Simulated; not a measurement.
Ba₃Nb₂CdO₉ (P-3m1) from a database structure at its r2SCAN geometry, run in a PAW code at 3 levels of theory. No magnetic order and no zero-point or thermal motion.

The PBE+SOC input:
```yaml
crystal:
  lattice:
    - [5.8908966787, 0.0, 0.0]
    - [-2.9454483394, 5.1016661748, 0.0]
    - [0.0, 0.0, 7.2719616015]
  atoms:
    - { symbol: Ba, position: [0.0, 0.0, 0.0] }
    - { symbol: Ba, position: [0.3333333333, 0.6666666667, 0.6675309039] }
    - { symbol: Ba, position: [0.6666666667, 0.3333333333, 0.3324690961] }
    - { symbol: Nb, position: [0.3333333333, 0.6666666667, 0.1700225788] }
    - { symbol: Nb, position: [0.6666666667, 0.3333333333, 0.8299774212] }
    - { symbol: Cd, position: [0.0, 0.0, 0.5] }
    - { symbol: O, position: [0.1766494416, 0.8233505584, 0.314147369] }
    - { symbol: O, position: [0.8233505584, 0.1766494416, 0.685852631] }
    - { symbol: O, position: [0.1766494416, 0.3532988832, 0.314147369] }
    - { symbol: O, position: [0.8233505584, 0.6467011168, 0.685852631] }
    - { symbol: O, position: [0.6467011168, 0.8233505584, 0.314147369] }
    - { symbol: O, position: [0.3532988832, 0.1766494416, 0.685852631] }
    - { symbol: O, position: [0.5, 0.0, 0.0] }
    - { symbol: O, position: [0.0, 0.5, 0.0] }
    - { symbol: O, position: [0.5, 0.5, 0.0] }
kpoints:
  mp_grid: { grid: [6, 6, 4] }
  band_path:
    path:
      - [0.0, 0.0, 0.0]
      - [0.5, 0.0, 0.0]
      - [0.3333333333, 0.3333333333, 0.0]
      - [0.0, 0.0, 0.5]
      - [0.5, 0.0, 0.5]
      - [0.3333333333, 0.3333333333, 0.5]
    npoints: 1
hamiltonian:
  xc: pbe
scf:
  occupations: { method: fixed }
  n_extra_bands: 14
magnetization:
  noncollinear: true
  spin_orbit: true
output:
  forces: true
  stress: true
  eigenvalues: true
```

Main results, then, where recorded, the levels near the gap in eV from the Fermi energy (columns number the bands from 0), one row a point of the path (Γ, M, K, A, L, H):
```
Crystal: 15 atoms, lattice volume = 218.547 Å³
Symmetry: 12 space group operations + 12 with time reversal
Magnetic group: BNS 164.86 (UNI 1316)
```
```
Basis set: ecut = 420 eV, 4249 PW (Γ)
k-points: 24 of 144
SCF converged after 10 iterations
Free energy (F): -40351.484639 eV
Fermi energy:    9.966188 eV
--- Forces (eV/Å), atoms counted from 1 ---
  atom   1  Ba      0.00000      0.00000      0.00000
  atom   2  Ba      0.00000      0.00000      0.02981
  atom   3  Ba      0.00000      0.00000    -0.02981
  atom   4  Nb      0.00000      0.00000    -0.14978
  atom   5  Nb      0.00000      0.00000      0.14978
  atom   6  Cd      0.00000      0.00000      0.00000
  atom   7  O     -0.09543      0.05509      0.05682
  atom   8  O       0.09543    -0.05509    -0.05682
  atom   9  O       0.00000    -0.11019      0.05682
  atom  10  O       0.00000      0.11019    -0.05682
  atom  11  O       0.09543      0.05509      0.05682
  atom  12  O     -0.09543    -0.05509    -0.05682
  atom  13  O       0.00000      0.00000      0.00000
  atom  14  O       0.00000      0.00000      0.00000
  atom  15  O       0.00000      0.00000      0.00000
--- Stress (GPa, compression-positive) ---
        3.076171       0.000000       0.000000
        0.000000       3.076171       0.000000
        0.000000       0.000000       3.060930
  P = ⅓ Tr σ = 3.0711 GPa (30.711 kbar)
```

PBE+SOC gives an indirect gap of 3.06 eV, from A to Γ; the least direct gap is 3.17 eV at A.

r2SCAN. Against the first input these blocks differ (the band path and keys that only write files left aside):
```yaml
hamiltonian:
  xc: r2scan
scf:
  occupations: { method: fixed }
  n_extra_bands: 7
```
(magnetization left out)

```
Basis set: ecut = 500 eV, 5535 PW (Γ)
k-points: 24 of 144
SCF converged after 8 iterations
Free energy (F): -40427.183913 eV
Fermi energy:    9.615232 eV
--- Forces (eV/Å), atoms counted from 1 ---
  atom   1  Ba      0.00000      0.00000      0.00000
  atom   2  Ba      0.00000      0.00000      0.00016
  atom   3  Ba      0.00000      0.00000    -0.00016
  atom   4  Nb      0.00000      0.00000    -0.00050
  atom   5  Nb      0.00000      0.00000      0.00050
  atom   6  Cd      0.00000      0.00000      0.00000
  atom   7  O     -0.00019      0.00011      0.00033
  atom   8  O       0.00019    -0.00011    -0.00033
  atom   9  O       0.00000    -0.00021      0.00033
  atom  10  O       0.00000      0.00021    -0.00033
  atom  11  O       0.00019      0.00011      0.00033
  atom  12  O     -0.00019    -0.00011    -0.00033
  atom  13  O       0.00000      0.00000      0.00000
  atom  14  O       0.00000      0.00000      0.00000
  atom  15  O       0.00000      0.00000      0.00000
--- Stress (GPa, compression-positive) ---
        0.005916       0.000000       0.000000
        0.000000       0.005916       0.000000
        0.000000       0.000000       0.004236
  P = ⅓ Tr σ = 0.0054 GPa (0.054 kbar)
```
```tsv
band_60	band_61	band_62	band_63	band_64	band_65	band_66	band_67
-0.442	-0.442	-0.291	-0.291	-0.168	3.499	3.683	3.683
-0.687	-0.671	-0.337	-0.168	-0.066	3.858	4.403	4.410
-0.748	-0.748	-0.338	-0.338	-0.333	4.405	4.459	4.459
-0.091	-0.091	-0.039	0.000	0.000	3.614	3.777	3.777
-0.732	-0.697	-0.532	-0.232	-0.154	3.638	4.480	4.617
-0.537	-0.537	-0.442	-0.102	-0.102	4.159	4.159	4.188
```

The r2SCAN gap is indirect, 3.50 eV (A to Γ), below the direct gap of 3.61 eV at A. The mean stress is close to zero (0.01 GPa).

Q: In the first input these blocks are replaced (the band path and keys that only write files left aside):
```yaml
kpoints:
  mp_grid: { grid: [6, 6, 2] }
hamiltonian:
  xc: hse06
scf:
  occupations: { method: fixed }
  n_extra_bands: 7
```
(magnetization left out)
What comes out?

A:
```
Basis set: ecut = 420 eV, 4249 PW (Γ)
k-points: 14 of 72
Exchange kernel: α = 0.2500, screened, ω = 0.2079 Å⁻¹, Wigner–Seitz truncation, v(0) = 1038.9394 eV·Å³, q-mesh 6×6×2
hybrid outer 1: dexx = +7.591e-2 eV, tail = 1.74e-4 eV
hybrid outer 2: dexx = +1.996e-6 eV, tail = 5.06e-8 eV, Δε = 5.39e-3 eV, ΔF = 2.13e-2 eV/Å
hybrid outer 3: dexx = +1.673e-9 eV, tail = 1.94e-9 eV, Δε = 1.16e-4 eV, ΔF = 1.09e-4 eV/Å
hybrid SCF converged: 3 outer / 15 inner (+3 warm-up)
Free energy (F): -40353.280698 eV
Fermi energy:    8.881974 eV
--- Forces (eV/Å), atoms counted from 1 ---
  atom   1  Ba      0.00000      0.00000      0.00000
  atom   2  Ba      0.00000      0.00000      0.03176
  atom   3  Ba      0.00000      0.00000    -0.03176
  atom   4  Nb      0.00000      0.00000      0.33582
  atom   5  Nb      0.00000      0.00000    -0.33582
  atom   6  Cd      0.00000      0.00000      0.00000
  atom   7  O       0.28596    -0.16510    -0.22503
  atom   8  O     -0.28596      0.16510      0.22503
  atom   9  O       0.00000      0.33020    -0.22503
  atom  10  O       0.00000    -0.33020      0.22503
  atom  11  O     -0.28596    -0.16510    -0.22503
  atom  12  O       0.28596      0.16510      0.22503
  atom  13  O       0.00000      0.00000      0.00000
  atom  14  O       0.00000      0.00000      0.00000
  atom  15  O       0.00000      0.00000      0.00000
--- Stress (GPa, compression-positive) ---
       -1.729556       0.000000       0.000000
        0.000000      -1.729556       0.000000
        0.000000       0.000000      -1.560927
  P = ⅓ Tr σ = -1.6733 GPa (-16.733 kbar)
```
```tsv
band_60	band_61	band_62	band_63	band_64	band_65	band_66	band_67
-0.456	-0.456	-0.303	-0.303	-0.178	4.488	4.688	4.688
-0.718	-0.697	-0.381	-0.213	-0.066	4.893	5.487	5.491
-0.804	-0.804	-0.352	-0.352	-0.341	5.496	5.559	5.559
-0.114	-0.114	-0.038	0.000	0.000	4.623	4.800	4.800
-0.771	-0.725	-0.553	-0.242	-0.214	4.656	5.577	5.721
-0.567	-0.567	-0.463	-0.155	-0.155	5.224	5.224	5.254
```
The HSE06 gap is indirect, 4.49 eV (A to Γ), below the direct gap of 4.62 eV at A. The mean pressure at these positions is -1.7 GPa, compression counted positive. (The program warns that its thresholds are loose for a hybrid's stress.)

Small level splittings and stresses of the hybrids carry the error of their coarser meshes.

Totals of different functionals, or with and without spin-orbit coupling, can't be compared.

Only the levels marked +SOC include spin-orbit coupling.

The meshes of the hybrids are coarse, so their gaps aren't converged to the digits shown.

Run times: 6 timed runs behind this (inputs of 15 atoms) took 4.4 s to 2.3 min of wall time each (median 8.4 s), on one NVIDIA H100 GPU, with 2 threads of AMD EPYC 7R13 (Zen 3). Of these: r2SCAN single point, 4.4 s; PBE band structure, 4.5 s; PBE relaxation, 9.7 s; r2SCAN relaxation, 13 s; HSE06 single point, 2.3 min. Each time covers all that its run computed. The hosts were shared, so the times are rough. The program was a development build.
